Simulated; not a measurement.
# Th, space group Im-3m: an SCF with some post-processing

Program: the DFT code, driven from Python.

Typed at the interpreter:
```pycon
>>> from pathlib import Path
>>> import warnings
>>> import dft
>>> from ase.data import atomic_numbers
>>> import matplotlib.pyplot as plt
>>> import numpy as np
>>> from pymatgen.core import Structure
>>> import spglib
>>> FUNCTIONAL = 'r2scan'
>>> MESH = (9, 9, 9)
>>> SMEARING = 'cold'
>>> warnings.simplefilter('ignore', dft.DeckWarning)
>>> crystal = (
...     dft.Lattice.from_parameters(3.559364, 3.559364, 3.559364, alpha=109.47122, beta=109.47122, gamma=109.47122)
...     .atom('Th', (0.0, 0.0, 0.0))
... )
>>> model = (
...     crystal.calculation()
...     .functional(FUNCTIONAL)
...     .kpoints(mesh=MESH, center='gamma')
...     .occupations(SMEARING, width=50 * dft.meV)
...     .density()
...     .potential()
...     .electron_localization_function()
...     .output_files(volumetric_format='npy')
...     .density_of_states(energy_step=0.1)
... )
>>> res = model.run(threads=1, pin='off')

>>> summary = res.report
>>> summary['n_electrons']
12.0
>>> n_atoms = len(summary['lattice']['sites'])
>>> print('F =', round(summary['free_energy_ev'], 4), 'eV for', n_atoms, 'atoms')
F = -13244.3509 eV for 1 atoms
>>> print('E(sigma -> 0) =', round(summary['energy_sigma0_ev'], 4), 'eV, TS =', round(summary['entropy_ts_ev'], 5), 'eV')
E(sigma -> 0) = -13244.3505 eV, TS = 0.00122 eV
>>> print('closed by', summary['closed_by'], 'after', summary['n_iterations'], 'iterations')
closed by deck_thresholds after 6 iterations
>>> final = Structure(res.lattice.cell_ang, [s.symbol for s in res.lattice.sites], [s.position_frac for s in res.lattice.sites])
>>> print(final)
Full Formula (Th1)
Reduced Formula: Th
abc   :   3.559364   3.559364   3.559364
angles: 109.471221 109.471221 109.471221
pbc   :       True       True       True
Sites (1)
  #  SP      a    b    c
---  ----  ---  ---  ---
  0  Th      0    0    0
>>> folder = Path(res.write_results('fields'))
>>> print('densities in e/A^3, potentials in eV, ELF without unit')
densities in e/A^3, potentials in eV, ELF without unit
>>> for name in sorted(p.name for p in folder.glob('*.npy')):
...     field = np.load(folder / name)
...     print(f'{name:16s} {str(field.shape):16s} min {field.min():10.4f}  mean {field.mean():10.4f}  max {field.max():10.4f}')
...
elf.npy          (27, 27, 27)     min     0.0000  mean     0.3703  max     0.8248
rho.npy          (27, 27, 27)     min     0.1166  mean     0.3457  max     1.5727
v_es.npy         (27, 27, 27)     min   -83.6777  mean     5.0110  max    16.9556
v_tot.npy        (27, 27, 27)     min  -136.3602  mean    -6.8420  max     8.0243
>>> dos = res.density_of_states()
>>> energy = np.asarray(dos.energies_ev) - dos.fermi_ev
>>> states, count = np.asarray(dos.spin_summed_g_bin_mean_per_ev), np.asarray(dos.spin_summed_integrated)
>>> g_fermi = float(np.interp(0.0, energy, states))
>>> print(f'g(E_F) = {g_fermi:.3f} states/eV per cell')
g(E_F) = 1.419 states/eV per cell
>>> gamma = np.pi ** 2 / 3 * 8.617333e-5 ** 2 * g_fermi * 96485.33e3 / len(res.lattice.sites)
>>> print(f'bare Sommerfeld coefficient {gamma:.2f} mJ/(mol of atoms K^2)')
bare Sommerfeld coefficient 3.35 mJ/(mol of atoms K^2)
>>> for low, high in ((-10, -6), (-6, -3), (-3, 0), (0, 3)):
...     print(f'states between {low} and {high} eV: {np.interp(high, energy, count) - np.interp(low, energy, count):.3f}')
...
states between -10 and -6 eV: 0.000
states between -6 and -3 eV: 0.149
states between -3 and 0 eV: 3.823
states between 0 and 3 eV: 8.028
>>> spg_cell = (res.lattice.cell_ang, [s.position_frac for s in res.lattice.sites], [atomic_numbers[s.symbol] for s in res.lattice.sites])
>>> found = spglib.get_symmetry_dataset(spg_cell, symprec=1e-3)
>>> print(found.international, found.number, 'point group', found.pointgroup)
Im-3m 229 point group m-3m
>>> for site, letter, group in zip(res.lattice.sites, found.wyckoffs, found.site_symmetry_symbols):
...     print(f'  {site.symbol:2s} Wyckoff {letter}  site symmetry {group}')
...
  Th Wyckoff a  site symmetry m-3m
>>> field = sum(channel.density_e_per_ang3 for channel in res.density().channels[:2])
>>> fig, ax = plt.subplots(figsize=(4, 3.4))
>>> shown = ax.imshow(np.log10(np.clip(field[:, :, 0].T, 1e-3, None)), origin='lower', extent=(0, 1, 0, 1))
>>> fig.colorbar(shown, label='log10 density (e/A^3)')
<matplotlib.colorbar.Colorbar object at 0x...>
>>> ax.set(xlabel='fraction of grid vector 1', ylabel='fraction of grid vector 2')
[Text(0.5, 0, 'fraction of grid vector 1'), Text(0, 0.5, 'fraction of grid vector 2')]
>>> fig.savefig('density_plane.png', dpi=100)
>>> print(f'plane through the origin: {field[:, :, 0].min():.4f} to {field[:, :, 0].max():.4f} e/A^3')
plane through the origin: 0.1166 to 1.5727 e/A^3
```

What to keep in mind:
- Total energies depend on the potentials; only differences at equal settings carry meaning. A total without «per atom» is that of the cell as typed.
- The mesh is modest for a metal, so energies can be off by several to tens of meV an atom and pressures by half a GPa or more; differences at equal mesh fare better.
- Spin-orbit coupling, which matters for elements this heavy, is left out.
- Grid values close to the nuclei reflect the PAW or pseudopotential construction, not the all-electron fields.
- This isn't the structure that Th takes at ambient conditions.
- The computed bands are complete only to about 1.4 eV above the Fermi level; beyond that the density of states is undercounted.
- The whole script took 3.2 s on 1 thread of Arm Neoverse V2, on a shared host, peak memory 0.45 GiB.

(Lines on the test bed's own set-up are left out of the output.)
